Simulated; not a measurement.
Li3In2:

```
CELL_PARAMETERS angstrom
2.37400 1.37063 4.91333
-2.37400 1.37063 4.91333
0.00000 -2.74126 4.91333
ATOMIC_POSITIONS crystal
In 0.20540 0.20540 0.20540
In 0.79460 0.79460 0.79460
Li 0.60100 0.60100 0.60100
Li 0.39900 0.39900 0.39900
Li 0.00000 0.00000 0.00000
```

| Property | Result |
| --- | --- |
| Program | unnamed code |
| Task | single point |
| Functional | PBE |
| Potentials or basis | built-in PAW |
| Cutoff | 420 eV (not typed: the program's choice for these potentials) |
| k mesh | 7 × 7 × 7 |
| Occupations | fermi-dirac, width 0.05 eV |
| Spin | no spin polarisation |

On this cell: pressure 0.3 GPa; largest force 0.148 eV/Å; band gap on the k mesh none (metal or under the smearing width).

The same run follows on a disturbed copy (atoms moved at random, drawn with an rms of 0.05 Å):

```xyz
5
Lattice="2.3740 1.3706 4.9133 -2.3740 1.3706 4.9133 0.0000 -2.7413 4.9133" Properties=species:S:1:pos:R:3 pbc="T T T"
In   -0.0187    0.0160    3.0119
In    0.0300    0.0210   11.7257
Li    0.0077   -0.0490    8.8970
Li    0.0506   -0.0264    5.8650
Li   -0.0013   -0.0032   -0.0179
```

Task: What changes?

Result: The energy (extrapolated to zero smearing) moves by +5.0 meV/atom; pressure 0.4 GPa; largest force 0.276 eV/Å; band gap on the k mesh none (metal or under the smearing width).

Forces on the atoms (eV/Å):
```
In   0.183 -0.076  0.192
In  -0.128 -0.063 -0.182
Li  -0.036  0.112 -0.224
Li  -0.058  0.070  0.181
Li   0.040 -0.043  0.033
```

Stress tensor (GPa, compression positive):
```
 0.50 -0.11  0.15
-0.11  0.52  0.01
 0.15  0.01  0.19
```

Time and hardware: of two timed runs behind this (PBE single point; inputs of 5 atoms), the shorter took 4.5 s of wall time and the longer 37 s, on one thread of Intel Xeon at 2.3 GHz. Launch command: `dft run input.yaml --threads 1 --pin off --max-ram 3584MiB --backend cpu --events-out ev --progress --plain --runs-dir out`. The hosts were shared with other jobs. The program was a development build.
